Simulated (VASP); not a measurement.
Input of a VASP 6.6.1 run:

The input POSCAR:

```
In2Au
1.0
    0.0000000000      3.2510000000      3.2510000000
    3.2510000000      0.0000000000      3.2510000000
    3.2510000000      3.2510000000      0.0000000000
Au In
1 2
Direct
    0.0000000000      0.0000000000      0.0000000000
    0.7500000000      0.7500000000      0.7500000000
    0.2500000000      0.2500000000      0.2500000000
```

File INCAR.step1:

```
  PREC = Accurate
  ENCUT = 600
  EDIFF = 1E-8
  ISMEAR = -1
  SIGMA = 0.05
  LREAL = F
  LASPH = T
  NELM = 60
  ALGO = Normal
  ISIF = 3
  LWAVE = F
  LCHARG = F
  GGA = PS
  IBRION = 2
  NSW = 40
  EDIFFG = -0.002
```

The input INCAR.step2:

```
  PREC = Accurate
  ENCUT = 600
  EDIFF = 1E-8
  ISMEAR = -1
  SIGMA = 0.05
  LREAL = F
  LASPH = T
  NELM = 60
  ALGO = Normal
  ISIF = 2
  LWAVE = F
  LCHARG = F
  GGA = PS
  IBRION = 8
  NSW = 1
```

KPOINTS

```
Automatic mesh
0
Gamma
  5 5 5
```

Potentials or basis: VASP PAW PBE potentials, release 64 (Au, In_d).

Launch:

```bash
$ cat potpaw_PBE.64/Au/POTCAR potpaw_PBE.64/In_d/POTCAR > POTCAR
$ cp INCAR.step1 INCAR
$ mpirun -np 1 vasp_std > vasp.out
$ cp CONTCAR POSCAR
$ cp INCAR.step2 INCAR
$ mpirun -np 1 vasp_std > vasp.out
```

Q: Estimate the highest phonon frequency at Γ, LO-TO splitting left out.

A: 121 cm⁻¹.

Q: Predict the relaxed cell.

A: a = 4.629 Å, b = 4.629 Å, c = 4.629 Å, α = 60.00°, β = 60.00°, γ = 60.00°.

Q: Estimate the relaxed volume.

A: 23.38 Å³/atom.

Phonon frequencies in cm⁻¹ (negative: imaginary):
```tsv
q point	frequencies
(0.000, 0.000, 0.000)	0 0 0 117 117 117 121 121 121
```

Caveat: the PAW data sets were made with another functional, which shifts forces and pressure a little. The run has no spin-orbit coupling, so splittings on Au are missing.

Cost: the PBEsol phonon run behind this needed 6.3 min (wall time) on one MPI rank of Intel Xeon Platinum 8488C (Sapphire Rapids). The host was shared with other jobs.
